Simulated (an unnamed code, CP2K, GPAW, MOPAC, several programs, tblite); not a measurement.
## What each method gives for RbPbCl3 (Pm-3m)

A 5-atom cell of RbPbCl3 (Pm-3m) from a materials database, relaxed with r2SCAN+rVV10 in the unnamed code, was computed with several methods. It is cubic, Pm-3m (No. 221); a = 5.618 Å in the conventional setting, 35.45 Å³ an atom. Rb has 12 Cl at 3.97 Å; Pb has 6 Cl at 2.81 Å; Cl has 2 Pb at 2.81 Å and 4 Rb at 3.97 Å. Calculated for a static, non-magnetic cell.

```cif
data_structure
_symmetry_space_group_name_H-M 'Pm-3m'
_symmetry_Int_Tables_number 221
_cell_length_a 5.6175
_cell_length_b 5.6175
_cell_length_c 5.6175
_cell_angle_alpha 90.000
_cell_angle_beta 90.000
_cell_angle_gamma 90.000
_cell_volume 177.27
loop_
_atom_site_label
_atom_site_type_symbol
_atom_site_symmetry_multiplicity
_atom_site_Wyckoff_symbol
_atom_site_fract_x
_atom_site_fract_y
_atom_site_fract_z
_atom_site_occupancy
Rb1 Rb 1 b 0.50000 0.50000 0.50000 1
Pb1 Pb 1 a 0.00000 0.00000 0.00000 1
Cl1 Cl 3 d 0.50000 0.00000 0.00000 1
```

Gaps and times are for a single point on this cell; volume and bulk modulus come from each method's own relaxation or energy curve at fixed shape. Times are rough, from shared hosts (Arm Neoverse V1), and each method has its own mesh and cell size. GFN1-xTB (tblite): levels, charges or heat of formation failed a check of plausibility, so no values are given. PM6 (MOPAC), PM7 (MOPAC), GFN1-xTB (tblite), GFN2-xTB (tblite) treat a cluster of cells at its zone centre, which samples few k points: where these miss a band edge, the gap comes out too large for that reason alone. Gaps from k meshes are read at a limited set of points (mesh, symmetry points, PBE's band edges), so each method's own least gap may be somewhat smaller. xTB and the PM methods were fitted mostly to molecules, and can miss a solid's gap by electronvolts. Minimal bases can be far off for gaps. GLLB-SC's gap includes the derivative discontinuity. d marks a direct gap, i an indirect one (no mark: not told apart), a dash a value that wasn't computed or didn't pass its checks.

| method | kind | gap (eV) | own volume (Å³/atom) | bulk modulus (GPa) | atoms computed | processor time |
| --- | --- | --- | --- | --- | --- | --- |
| light PBE (260 eV and a coarse mesh) | light plane-wave | 1.98 d | – | – | 5 | 1.4 s |
| GFN1-xTB (tblite) | tight binding | – | – | – | 40 | |
| GFN2-xTB (tblite) | tight binding | 4.45 | – | – | 40 | |
| PM6 (MOPAC) | semi-empirical | 4.01 | – | – | 40 | |
| PM7 (MOPAC) | semi-empirical | 8.24 | – | – | 40 | |
| PBE | semilocal | 1.99 d | – | – | 5 | 4.5 s |
| PBE/SZV (CP2K) | small basis | 1.80 d | 37.84 | 26 | 5 | |
| r2SCAN | semilocal | 2.36 d | – | – | 5 | 12 s |
| PBE/DZVP (CP2K) | small basis | 1.92 d | 37.28 | 22 | 5 | |
| GLLB-SC (GPAW) | model potential | 3.41 | – | – | 5 | |

Against r2SCAN (2.36 eV) and with closed or daggered gaps left aside, the nearest gap at the points sampled is that of PBE (-0.37 eV) and the farthest that of PM7 (MOPAC) (+5.88 eV). r2SCAN is only a yardstick of convenience: semilocal gaps usually lie below measured ones, which GLLB-SC and hybrids aim to mend.

Spin-orbit coupling is left out; in compounds of Pb, Bi, Tl or Hg it can lower a gap by up to about 1 eV, split its edges or invert the bands.
